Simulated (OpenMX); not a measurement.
**InP under changes of volume**

One of the cells (25.728 Å³/atom); the others are scaled copies at fixed shape and fractional positions:

```xyz
4
Lattice="4.1681 0.0000 0.0000 -2.0841 3.6097 0.0000 0.0000 0.0000 6.8400" Properties=species:S:1:pos:R:3 pbc="T T T"
In    0.0000    2.4065    0.0013
In    2.0841    1.2032    3.4213
P     0.0000    2.4065    2.5637
P     2.0841    1.2032    5.9837
```

Measurements of this composition are mostly on another form, of space group No. 216.

```yaml
Program: OpenMX 3.8.5
Functional: LDA
Potentials_or_basis: OpenMX 2013 LDA set, In7.0-s3p2d2, P7.0-s2p2d1f1, fixed grid of 49 × 49 × 90 points
k_mesh: 7 × 7 × 5
Occupations: fermi-dirac, width 0.05 eV
Spin: no spin polarisation
```

| volume (Å³/atom) | energy over the lowest point (meV/atom) | gap on the mesh (eV) | largest force (eV/Å) |
| --- | --- | --- | --- |
| 24.184 | 10.96 | 0.95 | 0.007 |
| 24.699 | 2.96 | 0.82 | 0.005 |
| 25.213 | 0.00 | 0.69 | 0.009 |
| 25.728 | 1.56 | 0.56 | 0.013 |
| 26.242 | ? | ? | ? |
| 26.757 | 16.20 | 0.32 | 0.022 |
| 27.272 | 28.56 | 0.20 | 0.019 |

What does the run at 26.242 Å³/atom give?

Energy over the lowest point 7.08 meV/atom; gap on the mesh 0.44 eV; largest force 0.029 eV/Å.

Worked out: A Birch-Murnaghan fit of order 3 (a polynomial in V^(-2/3)) to the other rows has its minimum at 25.29 Å³/atom with B0 = V·E''(V) = 68 GPa and B' = 4.6 at fixed shape and positions, which overstates the stiffness. It gives 7.08 meV/atom at 26.242 Å³/atom, against the run's 7.08. A straight line through the other rows of the gap, of slope -6.24 eV per unit of ln V (its deformation potential), gives 0.44 eV, against the run's 0.44.

Energies are extrapolated to zero smearing.

Caveats: the basis has few d functions beyond the semicore shells, which can make volumes several per cent too large; spin-orbit coupling is left out, which moves the levels of the heavy elements; the basis of atomic orbitals isn't converged, which shifts pressures, moduli and gaps; an odd mesh through Γ misses points on the zone boundary, where band edges often lie (some runs).

Run times: 7 timed runs behind this (LDA single point; inputs of 4 atoms) needed 90 s to 1.9 min of wall time each (median 98 s), on one thread of AMD EPYC 9R45 (Zen 5). Launch command: `openmx InP.dat -nt 1 > InP.std`. The hosts were shared, so the times are rough.
